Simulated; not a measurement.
# AlN with Fe replacing Al: field gradients at two levels of theory

Cell: a supercell of AlN (wurtzite type, P6_3mc) built from an entry of the Crystallography Open Database (COD), with the ions relaxed around the defect (PBE).

Space group P3m1 (No. 156); a = 6.2260, c = 9.9620 Å, γ = 120.00°.

```csv
site,Wyckoff,site symmetry,x,y,z
Fe,1a,3m.,0.0000,0.0000,0.0004
Al2,1a,3m.,0.0000,0.0000,0.4984
Al3,3d,.m.,0.9991,0.4995,0.9998
Al4,3d,.m.,0.9996,0.4998,0.4996
Al9,3d,.m.,0.1676,0.8324,0.2505
Al10,3d,.m.,0.1668,0.8332,0.7482
Al15,1c,3m.,0.6667,0.3333,0.2496
Al16,1c,3m.,0.6667,0.3333,0.7494
N17,1a,3m.,0.0000,0.0000,0.1975
N18,1a,3m.,0.0000,0.0000,0.6895
N19,3d,.m.,0.0001,0.5000,0.1906
N20,3d,.m.,0.9992,0.4996,0.6899
N25,3d,.m.,0.1672,0.8329,0.4411
N26,3d,.m.,0.1710,0.8290,0.9384
N31,1c,3m.,0.6667,0.3333,0.4401
N32,1c,3m.,0.6667,0.3333,0.9405
```

One atom of each set is listed.

First run. Computed with an electronic-structure code: DFT, PBE, plane waves and PAW, scalar-relativistic, collinear spin, 420 eV cutoff, Γ-centred 4×4×2 k-points, Fermi–Dirac smearing 0.01 eV. Start moments as typed (μB): 5 on each Fe, none on the rest. The program fits them to the shells of the files, so those used differ somewhat.

| site | V_zz (10²¹ V/m²) | η | m (μB) |
| --- | --- | --- | --- |
| Fe | 1.10 | 0.00 | 3.41 |
| Al2 | 0.55 | 0.00 | 0.00 |
| Al3 | -0.56 | 0.42 | 0.01 |
| Al4 | 0.40 | 0.05 | 0.00 |
| Al9 | 0.52 | 0.02 | 0.00 |
| Al10 | 0.66 | 0.06 | 0.00 |
| Al16 | 0.52 | 0.00 | 0.00 |
| N17 | 0.48 | 0.00 | 0.14 |
| N18 | -0.087 | 0.00 | 0.01 |
| N19 | -0.063 | 0.62 | 0.00 |
| N20 | -0.094 | 0.31 | 0.01 |
| N25 | -0.11 | 0.02 | 0.01 |
| N26 | 0.40 | 0.25 | 0.16 |
| N31 | -0.047 | 0.01 | 0.00 |

Second run. The same atoms and settings, except that a Hubbard term is added (U = 4.0 eV on Fe d).

Task: Given the first result, estimate the second.

Result: 

| site | V_zz | η | change of V_zz | m (μB) |
| --- | --- | --- | --- | --- |
| Fe | 1.22 | 0.00 | +0.12 | 3.61 |
| Al2 | 0.57 | 0.00 | +0.02 | 0.00 |
| Al3 | -0.53 | 0.70 | +0.03 | 0.01 |
| Al4 | 0.40 | 0.05 | 0.00 | 0.00 |
| Al9 | 0.51 | 0.11 | -0.01 | 0.00 |
| Al10 | 0.60 | 0.03 | -0.06 | 0.00 |
| Al16 | 0.53 | 0.00 | +0.01 | 0.00 |
| N17 | 0.51 | 0.00 | +0.03 | 0.12 |
| N18 | -0.051 | 0.00 | +0.04 | 0.01 |
| N19 | -0.083 | 0.67 | -0.02 | 0.00 |
| N20 | -0.12 | 0.16 | -0.03 | 0.01 |
| N25 | -0.13 | 0.05 | -0.02 | 0.01 |
| N26 | 0.37 | 0.07 | -0.03 | 0.13 |
| N31 | -0.052 | 0.01 | 0.00 | 0.00 |

The largest change of V_zz is on Fe, from 1.10 to 1.22. In per cent, |V_zz| changes by +10 on Fe, -10 to +4 on Al (all sites that start above 0.5). Where |V_zz| stays above 0.1, η moves most on Al3, from 0.42 to 0.70. The table leaves out 2 of the 16 sites, with |V_zz| up to 0.41; their tensors move by 0.02 at most along any direction. The statements above cover all sites. Isomer shifts (Fe against α-Fe, from the density at the nucleus and a line fitted to measured compounds for each functional; the lines scatter by about 0.1 mm/s, so smaller changes between functionals mean little): Fe 0.05 → -0.09 mm/s.

The defect repeats with the cell of 32 atoms, so it feels its images: sites between two images don't show the values beside a lone defect, and zeros or small values of η there can come from the images' arrangement. Al and N carry a gradient in the pure host already, so the values there aren't the defect's effect alone. With these PAW files V_zz is typically within 2 to 3 % of all-electron values, but misses above 10 % occur on Fe.
For the first run: The centre was started off its lattice site, so that it could distort. With a gap of 0.9 eV on this mesh, small gradients can still move by 0.1 × 10²¹ V/m² or more as the k-mesh gets denser. The cell keeps the host's lattice, where the PBE pressure is 5 GPa.
For the second run: The cell keeps the host's lattice, where the PBE+U pressure is 6 GPa.

Time and hardware: of two timed runs behind this (inputs of 32 atoms), the shorter took 5.6 min of wall time and the longer 5.7 min, on 4 threads of Arm Neoverse N1. Launch command: `dft run input.yaml --threads 4 --pin off --max-ram 8192MiB --backend cpu --events-out ev --progress --plain --runs-dir out`. The machines were shared, so the times are rough. The program was a development build.
